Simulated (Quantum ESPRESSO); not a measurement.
# MgTe (Fm-3m) in Quantum ESPRESSO: equation of state

Aim: energy against volume of MgTe in PBE, for its equilibrium volume and stiffness.

All numbers are computed with Quantum ESPRESSO 7.5; they aren't measurements. Logs are shortened: lines on timing, memory, paths and dates and some standing lists are left out, and cuts for length are marked.

## Step 1: The crystal as given

The structure is cubic, space group Fm-3m (No. 225). The conventional cell has a = 5.945 Å, b = 5.945 Å, c = 5.945 Å, α = 90.00°, β = 90.00°, γ = 90.00°. Te (site symmetry m-3m) has 6 Mg at 2.97 Å as nearest neighbours. Around Mg (site symmetry m-3m) lie 6 Te at 2.97 Å.

The cell comes from a database or a generator and needn't be the stable form of this composition.

## Step 2: Single point, PBE, 24.69 Å³/atom

Input file pw.in:

```
&CONTROL
  calculation = 'scf'
  prefix = 'pwscf'
  outdir = './tmp'
  pseudo_dir = './pseudo'
  tprnfor = .true.
  tstress = .true.
  disk_io = 'nowf'
/
&SYSTEM
  ibrav = 0
  nat = 2
  ntyp = 2
  ecutwfc = 55
  ecutrho = 440
  nbnd = 9
  occupations = 'smearing'
  smearing = 'fd'
  degauss = 0.00367493
/
&ELECTRONS
  conv_thr = 4d-10
  electron_maxstep = 120
  mixing_beta = 0.5
/
ATOMIC_SPECIES
Te   127.6000 Te_pbe_v1.uspp.F.UPF
Mg    24.3050 Mg.pbe-n-kjpaw_psl.0.3.0.UPF
CELL_PARAMETERS angstrom
   0.0000000000    2.9117170671    2.9117170671
   2.9117170671    0.0000000000    2.9117170671
   2.9117170671    2.9117170671    0.0000000000
ATOMIC_POSITIONS crystal
Te     0.5000000000    0.5000000000    0.5000000000
Mg     0.0000000000    0.0000000000    0.0000000000
K_POINTS automatic
8 8 8 0 0 0
```

Potentials or basis: SSSP 1.3 efficiency PBE.

Run with:

```sh
$ OMP_NUM_THREADS=1 pw.x -in pw.in > pw.out
```

pw.out:

```text
This program is part of the open-source Quantum ESPRESSO suite
     for quantum simulation of materials; please cite
         "P. Giannozzi et al., J. Phys.:Condens. Matter 21 395502 (2009);
         "P. Giannozzi et al., J. Phys.:Condens. Matter 29 465901 (2017);
         "P. Giannozzi et al., J. Chem. Phys. 152 154105 (2020);
     in publications or presentations arising from this work. More details at

     file Mg.pbe-n-kjpaw_psl.0.3.0.UPF: wavefunction(s)  3S renormalized
     Message from routine setup:
     using ibrav=0 with symmetry is DISCOURAGED, use correct ibrav instead

     G-vector sticks info
     --------------------
     sticks:   dense  smooth     PW     G-vecs:    dense   smooth      PW
     Sum        1813     925    283                51733    18197    3071

     Using Slab Decomposition

     bravais-lattice index     =            0
     lattice parameter (alat)  =       7.7815  a.u.
     unit-cell volume          =     333.1763 (a.u.)^3
     number of atoms/cell      =            2
     number of atomic types    =            2
     number of electrons       =         8.00
     number of Kohn-Sham states=            9
     kinetic-energy cutoff     =      55.0000  Ry
     charge density cutoff     =     440.0000  Ry
     scf convergence threshold =      4.0E-10
     mixing beta               =       0.5000
     number of iterations used =            8  plain     mixing
     Exchange-correlation= SLA  PW   PBX  PBC
                           (   1   4   3   4   0   0   0)

     celldm(1)=   7.781495  celldm(2)=   0.000000  celldm(3)=   0.000000
     celldm(4)=   0.000000  celldm(5)=   0.000000  celldm(6)=   0.000000

     crystal axes: (cart. coord. in units of alat)
               a(1) = (   0.000000   0.707107   0.707107 )
               a(2) = (   0.707107   0.000000   0.707107 )
               a(3) = (   0.707107   0.707107   0.000000 )

     reciprocal axes: (cart. coord. in units 2 pi/alat)
               b(1) = ( -0.707107  0.707107  0.707107 )
               b(2) = (  0.707107 -0.707107  0.707107 )
               b(3) = (  0.707107  0.707107 -0.707107 )

     PseudoPot. # 1 for Te read from file:
     Te_pbe_v1.uspp.F.UPF
     Pseudo is Ultrasoft + core correction, Zval =  6.0
     Generated by new atomic code, or converted to UPF format
     Using radial grid of  891 points,  5 beta functions with:
                l(1) =   0
                l(2) =   0
                l(3) =   1
                l(4) =   1
                l(5) =   2
     Q(r) pseudized with  6 coefficients,  rinner =    1.800   1.800   1.800
                                                       1.800   1.800

     PseudoPot. # 2 for Mg read from file:
     Mg.pbe-n-kjpaw_psl.0.3.0.UPF
     Pseudo is Projector augmented-wave + core cor, Zval =  2.0
     Generated using "atomic" code by A. Dal Corso  v.5.0.99 svn rev. 10869
     Shape of augmentation charge: PSQ
     Using radial grid of 1129 points,  4 beta functions with:
                l(1) =   0
                l(2) =   0
                l(3) =   1
                l(4) =   1
     Q(r) pseudized with 0 coefficients

     atomic species   valence    mass     pseudopotential
     Te                6.00   127.60000     Te( 1.00)
     Mg                2.00    24.30500     Mg( 1.00)

     48 Sym. Ops., with inversion, found

   Cartesian axes

     site n.     atom                  positions (alat units)
         1        Te     tau(   1) = (   0.7071068   0.7071068   0.7071068  )
         2        Mg     tau(   2) = (   0.0000000   0.0000000   0.0000000  )

     number of k points=    29  Fermi-Dirac smearing, width (Ry)=  0.0037
                       cart. coord. in units 2pi/alat
        k(    1) = (   0.0000000   0.0000000   0.0000000), wk =   0.0039062
        k(    2) = (   0.0883883   0.0883883  -0.0883883), wk =   0.0312500
        k(    3) = (   0.1767767   0.1767767  -0.1767767), wk =   0.0312500
        k(    4) = (   0.2651650   0.2651650  -0.2651650), wk =   0.0312500
        k(    5) = (  -0.3535534  -0.3535534   0.3535534), wk =   0.0156250
        k(    6) = (   0.1767767   0.0000000   0.0000000), wk =   0.0234375
[... 21 lines left out ...]
        k(   28) = (  -0.7071068   0.1767767  -0.0000000), wk =   0.0468750
        k(   29) = (  -0.7071068   0.3535534   0.0000000), wk =   0.0234375

     Dense  grid:    51733 G-vectors     FFT dimensions: (  54,  54,  54)

     Smooth grid:    18197 G-vectors     FFT dimensions: (  40,  40,  40)

     Initial potential from superposition of free atoms

     starting charge       7.9989, renormalised to       8.0000
     Starting wfcs are    8 randomized atomic wfcs +    1 random wfcs

     Self-consistent Calculation

     iteration #  1     ecut=    55.00 Ry     beta= 0.50
     Davidson diagonalization with overlap
     ethr =  1.00E-02,  avg # of iterations =  5.9

     Threshold (ethr) on eigenvalues was too large:
     Diagonalizing with lowered threshold

     Davidson diagonalization with overlap
     ethr =  4.93E-04,  avg # of iterations =  1.8

     total energy              =     -60.22729794 Ry
     estimated scf accuracy    <       0.03931526 Ry

     iteration #  2     ecut=    55.00 Ry     beta= 0.50
     Davidson diagonalization with overlap
     ethr =  4.91E-04,  avg # of iterations =  1.2
[... 36 lines left out ...]
     total energy              =     -60.23233548 Ry
     estimated scf accuracy    <          1.4E-09 Ry

     iteration #  8     ecut=    55.00 Ry     beta= 0.50
     Davidson diagonalization with overlap
     ethr =  1.70E-11,  avg # of iterations =  4.1

     End of self-consistent calculation

          k = 0.0000 0.0000 0.0000 (  2277 PWs)   bands (ev):

    -6.0976   5.7080   5.7080   5.7080   8.2950  11.5940  11.5940  13.9837
    14.6150

          k = 0.0884 0.0884-0.0884 (  2298 PWs)   bands (ev):

    -5.9541   4.4438   5.6014   5.6014   9.1262  11.5416  11.8144  11.8144
    12.7960
[... 83 lines left out ...]
    -4.4805   1.4626   3.1416   3.8743   6.7896   9.2291  14.3734  15.1066
    16.6801

          k = 0.0000-0.5303 0.5303 (  2303 PWs)   bands (ev):

    -4.4101   1.7324   2.0416   4.1117   7.3972  10.9040  13.0308  14.7388
    14.8663

          k =-0.7071 0.0000 0.0000 (  2272 PWs)   bands (ev):

    -4.4083   1.2624   3.7232   3.7232   6.1050   8.5213  16.4376  16.4376
    17.2636

          k = 0.3536 0.1768 0.0000 (  2295 PWs)   bands (ev):

    -5.2432   2.3542   3.9678   4.9389   9.1491  10.5588  11.0759  12.7405
    13.8207

          k =-0.2652-0.4419 0.6187 (  2298 PWs)   bands (ev):
[... 16 lines left out ...]
    -4.4422   1.5842   2.5276   3.5634   8.3254  11.0796  11.7677  13.9814
    15.6474

          k = 0.0000-0.3536 0.5303 (  2284 PWs)   bands (ev):

    -4.5131   1.5933   2.4037   3.9336   8.8720  10.7721  12.3339  13.3000
    15.2148

          k =-0.7071 0.1768-0.0000 (  2288 PWs)   bands (ev):

    -4.3846   1.4981   3.1307   3.1318   7.3641   9.6407  13.3870  15.2641
    16.6618

          k =-0.7071 0.3536 0.0000 (  2268 PWs)   bands (ev):

    -4.3605   2.1746   2.1746   2.7381   9.0992  11.1359  12.1587  12.1587
    17.3127

     the Fermi energy is     5.9382 ev

!    total energy              =     -60.23233548 Ry
     estimated scf accuracy    <          6.3E-11 Ry
     smearing contrib. (-TS)   =      -0.00001604 Ry
     internal energy E=F+TS    =     -60.23231944 Ry

     The total energy is F=E-TS. E is the sum of the following terms:
     one-electron contribution =       4.95152230 Ry
     hartree contribution      =       1.32487566 Ry
     xc contribution           =     -16.19145714 Ry
     ewald contribution        =     -19.04169633 Ry
     one-center paw contrib.   =     -31.27556393 Ry

     convergence has been achieved in   8 iterations

     Forces acting on atoms (cartesian axes, Ry/au):

     atom    1 type  1   force =    -0.00000000   -0.00000000    0.00000000
     atom    2 type  2   force =     0.00000000    0.00000000    0.00000000

     Total force =     0.000000     Total SCF correction =     0.000000

     Computing stress (Cartesian axis) and pressure

          total   stress  (Ry/bohr**3)                   (kbar)     P=       40.98
   0.00027859   0.00000000   0.00000000           40.98        0.00        0.00
  -0.00000000   0.00027859   0.00000000           -0.00       40.98        0.00
   0.00000000   0.00000000   0.00027859            0.00        0.00       40.98

=------------------------------------------------------------------------------=
   JOB DONE.
=------------------------------------------------------------------------------=
```

Run time: 15 s. Hardware: 1 thread of Arm Neoverse V1, shared host; peak memory 0.17 GiB.

Results:

- Free energy: -819.5027 eV
- Pressure: 4.1 GPa
- Band gap on the k mesh: 0.40 eV, indirect (least direct gap 2.38 eV)

Caveat: spin-orbit coupling is left out, which moves the levels of the heavy elements.

## Step 3: Single point, PBE, 25.21 Å³/atom

Edit pw.in of step 2 so:

```diff
@@ -29,5 +29,5 @@
 CELL_PARAMETERS angstrom
-   0.0000000000    2.9117170671    2.9117170671
-   2.9117170671    0.0000000000    2.9117170671
-   2.9117170671    2.9117170671    0.0000000000
+   0.0000000000    2.9322227925    2.9322227925
+   2.9322227925    0.0000000000    2.9322227925
+   2.9322227925    2.9322227925    0.0000000000
 ATOMIC_POSITIONS crystal
```

Potentials or basis: SSSP 1.3 efficiency PBE.

Run with:

```sh
$ OMP_NUM_THREADS=1 pw.x -in pw.in > pw.out
```

It took 15 s on 1 thread of Arm Neoverse V1, shared host; peak memory 0.18 GiB.

Results (log left out):

```
Free energy            : -819.5253 eV
Pressure               : 2.8 GPa
Band gap on the k mesh : 0.39 eV, indirect (least direct gap 2.31 eV)
```

Caveat: spin-orbit coupling is left out, which moves the levels of the heavy elements.

## Step 4: Single point, PBE, 25.74 Å³/atom

Edit pw.in of step 3 so:

```diff
@@ -29,5 +29,5 @@
 CELL_PARAMETERS angstrom
-   0.0000000000    2.9322227925    2.9322227925
-   2.9322227925    0.0000000000    2.9322227925
-   2.9322227925    2.9322227925    0.0000000000
+   0.0000000000    2.9524456577    2.9524456577
+   2.9524456577    0.0000000000    2.9524456577
+   2.9524456577    2.9524456577    0.0000000000
 ATOMIC_POSITIONS crystal
```

Run with:

```sh
$ OMP_NUM_THREADS=1 pw.x -in pw.in > pw.out
```

Wall time 15 s (1 thread of Arm Neoverse V1, shared host); peak memory 0.18 GiB.

The run converged. Its results:

| Quantity | Value |
| --- | --- |
| Free energy | -819.5399 eV |
| Pressure | 1.7 GPa |
| Band gap on the k mesh | 0.38 eV, indirect (least direct gap 2.25 eV) |

Caveat: spin-orbit coupling is left out, which moves the levels of the heavy elements.

## Step 5: Single point, PBE, 26.26 Å³/atom

Edit pw.in of step 4 so:

```diff
@@ -29,5 +29,5 @@
 CELL_PARAMETERS angstrom
-   0.0000000000    2.9524456577    2.9524456577
-   2.9524456577    0.0000000000    2.9524456577
-   2.9524456577    2.9524456577    0.0000000000
+   0.0000000000    2.9723952200    2.9723952200
+   2.9723952200    0.0000000000    2.9723952200
+   2.9723952200    2.9723952200    0.0000000000
 ATOMIC_POSITIONS crystal
```

Run with:

```sh
$ OMP_NUM_THREADS=1 pw.x -in pw.in > pw.out
```

Wall time 15 s (1 thread of Arm Neoverse V1, shared host); peak memory 0.18 GiB.

Results (log left out):

| Item | Value |
| --- | --- |
| Free energy | -819.5474 eV |
| Pressure | 0.6 GPa |
| Band gap on the k mesh | 0.37 eV, indirect (least direct gap 2.18 eV) |

Caveat: spin-orbit coupling is left out, which moves the levels of the heavy elements.

## Step 6: Single point, PBE, 26.79 Å³/atom

Edit pw.in of step 5 so:

```diff
@@ -29,5 +29,5 @@
 CELL_PARAMETERS angstrom
-   0.0000000000    2.9723952200    2.9723952200
-   2.9723952200    0.0000000000    2.9723952200
-   2.9723952200    2.9723952200    0.0000000000
+   0.0000000000    2.9920805302    2.9920805302
+   2.9920805302    0.0000000000    2.9920805302
+   2.9920805302    2.9920805302    0.0000000000
 ATOMIC_POSITIONS crystal
```

Potentials or basis: SSSP 1.3 efficiency PBE.

Run with:

```sh
$ OMP_NUM_THREADS=1 pw.x -in pw.in > pw.out
```

Run time: 16 s. Hardware: 1 thread of Arm Neoverse V1, shared host; peak memory 0.18 GiB.

The run converged. Its results:

* Free energy: -819.5484 eV
* Pressure: -0.3 GPa
* Band gap on the k mesh: 0.37 eV, indirect (least direct gap 2.05 eV)

Caveat: spin-orbit coupling is left out, which moves the levels of the heavy elements.

## Step 7: Single point, PBE, 27.31 Å³/atom

Edit pw.in of step 6 so:

```diff
@@ -29,5 +29,5 @@
 CELL_PARAMETERS angstrom
-   0.0000000000    2.9920805302    2.9920805302
-   2.9920805302    0.0000000000    2.9920805302
-   2.9920805302    2.9920805302    0.0000000000
+   0.0000000000    3.0115101690    3.0115101690
+   3.0115101690    0.0000000000    3.0115101690
+   3.0115101690    3.0115101690    0.0000000000
 ATOMIC_POSITIONS crystal
```

Run with:

```sh
$ OMP_NUM_THREADS=1 pw.x -in pw.in > pw.out
```

Run time: 16 s. Hardware: 1 thread of Arm Neoverse V1, shared host; peak memory 0.19 GiB.

The run converged. Its results:

```yaml
Free_energy: -819.5436 eV
Pressure: -1.1 GPa
Band_gap_on_the_k_mesh: 0.36 eV, indirect (least direct gap 1.93 eV)
```

Caveat: spin-orbit coupling is left out, which moves the levels of the heavy elements.

## Step 8: Single point, PBE, 27.84 Å³/atom

Edit pw.in of step 7 so:

```diff
@@ -29,5 +29,5 @@
 CELL_PARAMETERS angstrom
-   0.0000000000    3.0115101690    3.0115101690
-   3.0115101690    0.0000000000    3.0115101690
-   3.0115101690    3.0115101690    0.0000000000
+   0.0000000000    3.0306922796    3.0306922796
+   3.0306922796    0.0000000000    3.0306922796
+   3.0306922796    3.0306922796    0.0000000000
 ATOMIC_POSITIONS crystal
```

Run with:

```sh
$ OMP_NUM_THREADS=1 pw.x -in pw.in > pw.out
```

Run time: 17 s. Hardware: 1 thread of Arm Neoverse V1, shared host; peak memory 0.17 GiB.

It converged, with:

```yaml
Free_energy: -819.5335 eV
Pressure: -1.9 GPa
Band_gap_on_the_k_mesh: 0.35 eV, indirect (least direct gap 1.82 eV)
```

Caveat: spin-orbit coupling is left out, which moves the levels of the heavy elements.

## Step 9: Equation of state, PBE

Potentials or basis: SSSP 1.3 efficiency PBE.

This step only gathers the single runs of the series.

Results:

```yaml
Equilibrium_volume: 26.61 Å³/atom
Bulk_modulus: 47 GPa
Pressure_derivative_of_the_bulk_modulus: 4.3
```

Energy against volume, from the lowest point:
```
volume (Å³/atom)  energy (meV/atom)
          24.686              22.87
          25.211              11.57
          25.736               4.24
          26.262               0.51
          26.787               0.00
          27.312               2.40
          27.837               7.43
```
